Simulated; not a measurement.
# LiRhO₂: a line through an energy map, part 2 of 2

One line of a two-coordinate grid on LiRhO2 (R-3m, No. 166; 4 atoms in the cell): lattice constant a (and b) is varied, at lattice constant c = 13.638 Å.

DFT PBE, scalar-relativistic, plane waves, PAW.

**7. Point (3.078 Å, 13.638 Å)**

The COD entry's cell or inner coordinates are ideal or old and differ from later refinements, so a difference from it is no clean test against experiment.

input.yaml reads:

```yaml
crystal:
  lattice:
    - [1.5391669231, 0.8886384373, 4.5459666667]
    - [-1.5391669231, 0.8886384373, 4.5459666667]
    - [0.0, -1.7772768749, 4.5459666666]
  atoms:
    - { symbol: Li, position: [0.5, 0.5, 0.5] }
    - { symbol: Rh, position: [0.0, 0.0, 0.0] }
    - { symbol: O, position: [0.2576090277, 0.2576090277, 0.2576090277] }
    - { symbol: O, position: [0.7423909723, 0.7423909723, 0.7423909723] }
basis:
  ecutwfc: 520.0
kpoints:
  mp_grid: { grid: [12, 12, 12] }
hamiltonian:
  xc: pbe
scf:
  occupations: { method: gaussian, width: 0.05 }
output:
  forces: true
  stress: true
  eigenvalues: true
```

Command:

```bash
dft run input.yaml --threads 1 --pin off --max-ram 2048MiB --backend cpu --events-out ev --progress --plain --runs-dir out
```

The program printed, shortened:

```text
[...]
SCF converged after 6 iterations
Free energy (F): -7742.362991 eV
[...]
E sigma→0 (E₀):  -7742.362991 eV
Fermi energy:    12.886337 eV
[...]
--- Forces (eV/Å), atoms counted from 1 ---
  atom   1  Li     0.00000000     0.00000000     0.00000000
  atom   2  Rh     0.00000000     0.00000000     0.00000000
  atom   3  O      0.00000000     0.00000000    -0.32714693
  atom   4  O      0.00000000    -0.00000000     0.32714693
[...]
--- Stress (GPa, compression-positive) ---
        5.051885       0.000000       0.000000
        0.000000       5.051885      -0.000000
        0.000000      -0.000000       7.939958
  P = ⅓ Tr σ = 6.0146 GPa (60.146 kbar)
--- Band table (eV; the first three rows and the last of 189) ---
  k-point 0: bands = ["-66.5279", "-34.4276", "-34.4276", "-34.3239", "-33.1151", "-7.6090", "-6.0171", "5.0205", "5.6192", "5.6192", "9.3229", "9.3229", "9.7621", "10.2918", "10.2918", "12.1866", "14.7687", "14.7687", "16.3666", "18.4372"]
[...]
```

Wall time 4.4 s (1 thread of Intel Xeon 6975P-C (Granite Rapids), shared host); peak memory 0.49 GiB.

Energy on the map's scale: 8.8 meV/atom.

**8. Grid point (3.101 Å, 13.638 Å)**

input.yaml, as its differences from that of step 7:

```diff
@@ -2,5 +2,5 @@
   lattice:
-    - [1.5391669231, 0.8886384373, 4.5459666667]
-    - [-1.5391669231, 0.8886384373, 4.5459666667]
-    - [0.0, -1.7772768749, 4.5459666666]
+    - [1.5507, 0.8952970623, 4.5459666667]
+    - [-1.5507, 0.8952970623, 4.5459666667]
+    - [0.0, -1.790594125, 4.5459666666]
   atoms:
```

Command:

```bash
dft run input.yaml --threads 1 --pin off --max-ram 2048MiB --backend cpu --events-out ev --progress --plain --runs-dir out
```

The program printed, shortened:

```text
[...]
SCF converged after 6 iterations
Free energy (F): -7742.373491 eV
[...]
E sigma→0 (E₀):  -7742.373491 eV
Fermi energy:    12.577312 eV
[...]
--- Forces (eV/Å), atoms counted from 1 ---
  atom   1  Li    -0.00000000    -0.00000000     0.00000000
  atom   2  Rh     0.00000000     0.00000000    -0.00000000
  atom   3  O     -0.00000000     0.00000000    -0.15675286
  atom   4  O      0.00000000    -0.00000000     0.15675286
[...]
--- Stress (GPa, compression-positive) ---
        0.998947      -0.000000       0.000000
       -0.000000       0.998947      -0.000000
        0.000000      -0.000000       5.839731
  P = ⅓ Tr σ = 2.6125 GPa (26.125 kbar)
--- Band table (eV; the first three rows and the last of 189) ---
  k-point 0: bands = ["-66.7867", "-34.6897", "-34.6897", "-34.5691", "-33.3802", "-7.7655", "-6.2066", "4.8863", "5.4473", "5.4473", "9.0933", "9.0933", "9.5616", "10.0454", "10.0454", "11.9175", "14.4371", "14.4371", "15.9992", "18.1098"]
[...]
```

Wall time 4.6 s (1 thread of Intel Xeon 6975P-C (Granite Rapids), shared host); peak memory 0.49 GiB.

Energy on the map's scale: 6.2 meV/atom.

**9. Grid point (3.124 Å, 13.638 Å)**

input.yaml, as its differences from that of step 8:

```diff
@@ -2,5 +2,5 @@
   lattice:
-    - [1.5507, 0.8952970623, 4.5459666667]
-    - [-1.5507, 0.8952970623, 4.5459666667]
-    - [0.0, -1.790594125, 4.5459666666]
+    - [1.56225, 0.9019654579, 4.5459666667]
+    - [-1.56225, 0.9019654579, 4.5459666667]
+    - [0.0, -1.8039309162, 4.5459666666]
   atoms:
```

Command:

```bash
dft run input.yaml --threads 1 --pin off --max-ram 2048MiB --backend cpu --events-out ev --progress --plain --runs-dir out
```

The program printed, shortened:

```text
Warning: RAYON_NUM_THREADS=1 ignored (pool sized by the plan → 1); use --threads N
[...]
[... 5 set-up lines as earlier in the session ...]
[...]
Crystal: 4 atoms, lattice volume = 38.434 Å³
Basis set: ecut = 520 eV, 1019 PW (Γ), FFT grids on a1−a3, a2−a3, a3, exchange–correlation on 48×48×80 points (8 copies of the dense FFT grid, shifted against one another)
Bands: 20, of which v1, the nominal top of the filled ones, is band 16 counted from 1 (15 counted from 0)
[... 1 set-up line as earlier in the session ...]
Space group: R-3m (ITA 166), of the structure as read, at distance tolerance 3.4e-5 Å
k-points: 189 of 1728
[...]
SCF iter   6: F=-7742.370277 eV  HF=-7742.370277 eV  |F-HF|=8.73e-11  |Δ(HF+E_count)|=   2.34e-8  Δρ=2.28e-6  dr2=7.50e-10  ethr=4.31e-11  ⟨swp⟩=2.0  Hψ=13039  notcnv=0
[...]
SCF converged after 6 iterations
Free energy (F): -7742.370277 eV
[...]
E sigma→0 (E₀):  -7742.370277 eV
Fermi energy:    12.274187 eV
[...]
--- Forces (eV/Å), atoms counted from 1 ---
  atom   1  Li     0.00000000     0.00000000    -0.00000000
  atom   2  Rh     0.00000000    -0.00000000     0.00000000
  atom   3  O     -0.00000000    -0.00000000     0.00047515
  atom   4  O      0.00000000     0.00000000    -0.00047515
[...]
--- Stress (GPa, compression-positive) ---
       -2.763407      -0.000000       0.000000
       -0.000000      -2.763407      -0.000000
        0.000000      -0.000000       3.930266
  P = ⅓ Tr σ = -0.5322 GPa (-5.322 kbar)
--- Band table (eV; the first three rows and the last of 189) ---
  k-point 0: bands = ["-67.0406", "-34.9467", "-34.9467", "-34.8099", "-33.6410", "-7.9189", "-6.3925", "4.7552", "5.2794", "5.2794", "8.8688", "8.8688", "9.3640", "9.8037", "9.8037", "11.6526", "14.1113", "14.1113", "15.6394", "17.7905"]
[...]
```

It took 4.5 s on 1 thread of Intel Xeon 6975P-C (Granite Rapids), shared host; peak memory 0.47 GiB.

That is 7.0 meV/atom from the zero.

**10. The run at (3.148 Å, 13.638 Å)**

input.yaml, as its differences from that of step 9:

```diff
@@ -2,5 +2,5 @@
   lattice:
-    - [1.56225, 0.9019654579, 4.5459666667]
-    - [-1.56225, 0.9019654579, 4.5459666667]
-    - [0.0, -1.8039309162, 4.5459666666]
+    - [1.5738, 0.9086338535, 4.5459666667]
+    - [-1.5738, 0.9086338535, 4.5459666667]
+    - [0.0, -1.8172677074, 4.5459666666]
   atoms:
```

Command:

```bash
dft run input.yaml --threads 1 --pin off --max-ram 2048MiB --backend cpu --events-out ev --progress --plain --runs-dir out
```

The program printed, shortened:

```text
[...]
SCF converged after 6 iterations
Free energy (F): -7742.354152 eV
[...]
E sigma→0 (E₀):  -7742.354152 eV
Fermi energy:    11.977355 eV
[...]
--- Forces (eV/Å), atoms counted from 1 ---
  atom   1  Li     0.00000000     0.00000000     0.00000000
  atom   2  Rh     0.00000000     0.00000000    -0.00000000
  atom   3  O      0.00000000    -0.00000000     0.14507113
  atom   4  O      0.00000000     0.00000000    -0.14507113
[...]
--- Stress (GPa, compression-positive) ---
       -6.246389       0.000000       0.000000
        0.000000      -6.246389      -0.000000
        0.000000      -0.000000       2.198574
  P = ⅓ Tr σ = -3.4314 GPa (-34.314 kbar)
--- Band table (eV; the first three rows and the last of 189) ---
  k-point 0: bands = ["-67.2892", "-35.1981", "-35.1981", "-35.0457", "-33.8973", "-8.0690", "-6.5747", "4.6270", "5.1157", "5.1157", "8.6495", "8.6495", "9.1696", "9.5670", "9.5670", "11.3921", "13.7916", "13.7916", "15.2876", "17.4796"]
[...]
```

It took 4.6 s on 1 thread of Intel Xeon 6975P-C (Granite Rapids), shared host; peak memory 0.5 GiB.

On the map this point reads 11.0 meV/atom.

**11. Grid point (3.171 Å, 13.638 Å)**

input.yaml, as its differences from that of step 10:

```diff
@@ -2,5 +2,5 @@
   lattice:
-    - [1.5738, 0.9086338535, 4.5459666667]
-    - [-1.5738, 0.9086338535, 4.5459666667]
-    - [0.0, -1.8172677074, 4.5459666666]
+    - [1.58535, 0.9153022491, 4.5459666667]
+    - [-1.58535, 0.9153022491, 4.5459666667]
+    - [0.0, -1.8306044986, 4.5459666666]
   atoms:
```

Command:

```bash
dft run input.yaml --threads 1 --pin off --max-ram 2048MiB --backend cpu --events-out ev --progress --plain --runs-dir out
```

The program printed, shortened:

```text
Warning: RAYON_NUM_THREADS=1 ignored (pool sized by the plan → 1); use --threads N
[...]
[... 5 set-up lines as earlier in the session ...]
[...]
Crystal: 4 atoms, lattice volume = 39.579 Å³
Basis set: ecut = 520 eV, 1043 PW (Γ), FFT grids on a1−a3, a2−a3, a3, exchange–correlation on 48×48×80 points (8 copies of the dense FFT grid, shifted against one another)
Bands: 20, of which v1, the nominal top of the filled ones, is band 16 counted from 1 (15 counted from 0)
[... 2 set-up lines as earlier in the session ...]
k-points: 189 of 1728
[...]
SCF iter   6: F=-7742.325892 eV  HF=-7742.325892 eV  |F-HF|=5.09e-11  |Δ(HF+E_count)|=   2.82e-8  Δρ=2.00e-6  dr2=6.25e-10  ethr=4.34e-11  ⟨swp⟩=2.1  Hψ=13151  notcnv=0
[...]
SCF converged after 6 iterations
Free energy (F): -7742.325892 eV
[...]
E sigma→0 (E₀):  -7742.325892 eV
Fermi energy:    11.686719 eV
[...]
--- Forces (eV/Å), atoms counted from 1 ---
  atom   1  Li    -0.00000000    -0.00000000    -0.00000000
  atom   2  Rh     0.00000000    -0.00000000    -0.00000000
  atom   3  O     -0.00000000    -0.00000000     0.27781859
  atom   4  O      0.00000000     0.00000000    -0.27781859
[...]
--- Stress (GPa, compression-positive) ---
       -9.466133      -0.000000       0.000000
       -0.000000      -9.466133      -0.000000
        0.000000      -0.000000       0.629876
  P = ⅓ Tr σ = -6.1008 GPa (-61.008 kbar)
--- Band table (eV; the first three rows and the last of 189) ---
  k-point 0: bands = ["-67.5325", "-35.4442", "-35.4442", "-35.2768", "-34.1493", "-8.2160", "-6.7534", "4.5019", "4.9560", "4.9560", "8.4353", "8.4353", "8.9783", "9.3351", "9.3351", "11.1362", "13.4781", "13.4781", "14.9433", "17.1770"]
[...]
```

Wall time 4.8 s (1 thread of Intel Xeon 6975P-C (Granite Rapids), shared host); peak memory 0.51 GiB.

On the map this point reads 18.1 meV/atom.

**12. Results**

This closing draws on all 2 parts.

| lattice constant a (and b) (Å) | step | energy (meV/atom) | slope (meV/atom per Å) | pressure (GPa) | band gap on the k-mesh (eV) | largest force on an atom (eV/Å) |
| --- | --- | --- | --- | --- | --- | --- |
| 2.986 | 3 | 58.0 | −903 | 22.6 | 1.67 | 1.16 |
| 3.009 | 4 | 39.4 | −709 | 18.0 | 1.61 | 0.93 |
| 3.032 | 6 | 25.2 | −526 | 13.7 | 1.54 | 0.71 |
| 3.055 | – | 15.1 | −354 | 9.7 | 1.47 | 0.51 |
| 3.078 | 7 | 8.8 | −191 | 6.0 | 1.40 | 0.33 |
| 3.101 | 8 | 6.2 | −38 | 2.6 | 1.32 | 0.16 |
| 3.124 | 9 | 7.0 | 106 | −0.5 | 1.24 | 0.00 |
| 3.148 | 10 | 11.0 | 242 | −3.4 | 1.17 | 0.14 |
| 3.171 | 11 | 18.1 | 369 | −6.1 | 1.10 | 0.28 |

Energies count from the relaxed crystal. Rows without a step come from runs not printed here or follow by symmetry. Slopes come from the forces (and the stress, where the cell changes), not from differences of energies.

```tsv
run	outcome
step 5, run with mp_grid.grid [8, 8, 8], dispersion d4 (against step 4)	-260.1 meV/atom; the pressure goes from 18.0 to 13.3 GPa
```

What this shows: Along the line the energy is lowest at 3.101 Å, 6.2 meV/atom from the zero. Energies and slopes round the minimum, fitted together, put the minimum at 3.1073 Å, with a curvature of about 6300 meV/atom per Å². The highest point computed, at 2.986 Å, lies 51.9 meV/atom above the lowest. This is one cut through a surface in two coordinates; the map's lowest point lies off it. With the other coordinates free, the energies away from the reference would be the same or lower.

The gaps are Kohn-Sham values of a semilocal functional, not quasiparticle or optical gaps. Such gaps usually fall short of the measured ones.
